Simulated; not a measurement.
Trigonal deformation path in KBr

Method: DFT r2SCAN, scalar-relativistic, plane waves, PAW. The runs took a 500 eV cutoff, a Γ-centred 8×8×8 mesh and Gaussian smearing (0.05 eV). No spin polarisation. Energies are free energies at this smearing, counted from the undisturbed cell; pressure is positive in compression.

Zero of the scan (as given, not relaxed at this level; it stands at 0.2 GPa):

```
K Br
1.0
     0.00000    3.29250    3.29250
     3.29250    0.00000    3.29250
     3.29250    3.29250    0.00000
K Br
1 1
Direct
  0.00000 0.00000 0.00000
  0.50000 0.50000 0.50000
```

At fixed volume and fractional coordinates, lengths along (0.577, 0.577, 0.577) are scaled against those across it; ρ is that ratio over its starting value. At ρ = 0.500 the cell becomes cubic (Pm-3m), and there the slope of the energy vanishes by symmetry.

```tsv
ρ	ΔE (meV/atom)
0.500	78.7
0.710	51.1
1.000	0.0
1.410	146.6
2.000	888.7
```

(1) Predict the gap on the mesh (eV) at each point.

Answers

(1)
```csv
ρ,gap on the mesh (eV)
0.500,4.35
0.710,4.54
1.000,5.10
1.410,3.75
2.000,0.00
```
Where the gap reads zero the k-mesh, chosen for the insulator, is on the coarse side.

Cost: 5 runs of about 1.1 core-minutes in all, on Arm Neoverse N1 (shared hosts).